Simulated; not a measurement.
The system is MgTe.

```
Te Mg
1.0
     0.00000    2.97240    2.97240
     2.97240    0.00000    2.97240
     2.97240    2.97240    0.00000
Te Mg
1 1
Direct
  0.50000 0.50000 0.50000
  0.00000 0.00000 0.00000
```

The cell comes from a database or a generator and needn't be the stable form of this composition.

Program: an electronic-structure code. Alike in all runs: potentials or basis built-in PAW; cell as given.

Task: Order these runs on this cell by their band gap on the k mesh, lowest first.
A. level r2SCAN; spin off; k mesh 8 × 8 × 8; cutoff (eV) 500; smearing fermi-dirac 0.05 eV; points for each segment of the path 14
B. level RPBE; spin off; k mesh 8 × 8 × 8; cutoff (eV) 420; smearing fermi-dirac 0.05 eV; points for each segment of the path 14
C. level r2SCAN; spin SOC, no magnetisation; k mesh 6 × 6 × 6; cutoff (eV) 500; smearing fermi-dirac 0.05 eV; points for each segment of the path 14
D. level LDA; spin off; k mesh 8 × 8 × 8; cutoff (eV) 420; smearing fixed
E. level PBEsol; spin SOC, no magnetisation; k mesh 6 × 6 × 6; cutoff (eV) 420; smearing fermi-dirac 0.05 eV; points for each segment of the path 14

Result: E (0.15 eV), D (0.36 eV), B (0.56 eV), C (0.72 eV), A (1.00 eV).

Caveats: spin-orbit coupling is left out, which moves the levels of the heavy elements (some runs); the gap is small at this level, which inflates the dielectric constant (some runs).

A k mesh can miss the band edges.

Runs at the PBE level aren't shown here.

Timing: 5 timed runs behind this (inputs of 2 atoms) took 2.1 to 51 s of wall time each (median 23 s), on 2 threads of Arm Neoverse V1 or Arm Neoverse V2. For example: RPBE band structure, 2.1 s; r2SCAN band structure, 6.9 s; PBEsol band structure with spin-orbit coupling, 23 s; r2SCAN band structure with spin-orbit coupling, 51 s. Each time covers all that its run computed. The hosts were shared, and the program was a development build.
